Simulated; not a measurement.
# TiB: energy less free atoms against volume per atom

Results calculated with an electronic-structure code, not measured. Periodic Kohn-Sham DFT of a crystal at fixed atoms; pressure and stress are positive in compression; the energy is the free energy less that of spherical unpolarised free atoms; site moments are those in the method's own spheres, positive along +z.

Cell of the first row (space group F-43m, No. 216):
```
TiB
1.0
      0.0000     2.0585     2.0585
      2.0585     0.0000     2.0585
      2.0585     2.0585     0.0000
Ti B
1 1
Direct
  0.75000 0.75000 0.75000
  0.00000 0.00000 0.00000
```

Settings of every row: method all-electron LAPW; functional PBE; relativity scalar; k mesh 13x13x13; filling fermi-dirac; smearing width 0.05 eV; basis error target 0.25 meV/atom; nucleus gaussian.

Atom start moment: 0 on all atoms.

Limits: all rows lie far from zero pressure; cell far from its zero-pressure volume.

```
row  volume per atom (Å³)  energy less free atoms (eV/atom)  pressure (GPa)
  1                 8.722                           -3.9935         149.035
  2                 8.996                                 ?               ?
  3                 9.274                            -4.455         119.923
  4                 9.552                           -4.6521         107.384
  5                 9.831                           -4.8286          96.065
```

Question: what energy less free atoms should row 2 give?

Worked fit of energy less free atoms. Take u = (V_r/V)^(2/3) − 1 with V_r = 9.413 Å³ an atom, which is twice the finite (Eulerian) strain; such expansions in the strain, on which the Birch-Murnaghan equation of state is built, carry the rest volume and the bulk modulus. The shown rows have u = 0.05214, 0.00997, -0.00972, -0.02855. Least squares give energy less free atoms = −4.55627 + 9.985 × u + 15.513 × u² eV/atom; a straight line predicts inner rows, each left out in turn, worse (root mean square 0.015 against 0.0005 eV/atom). The rows lie off it by 0.0000, 0.0002, -0.0002, 0.0001. The withheld row has u = 0.03067, so the fit gives −4.55627 + 9.985 × (0.03067) + 15.513 × (0.03067)² = -4.2354 eV/atom.

The calculation gave -4.2348 eV/atom. The fit lies 0.0006 eV/atom (0.072 % of the column's range) below it; its largest miss of a shown row is 0.0002 eV/atom.

The other values of row 2: pressure 133.837 GPa.

Cost: 5 timed runs behind this (inputs of 2 atoms) took 13 to 17 s of wall time each (median 14 s), on one thread (processor not recorded). The program was a development build.
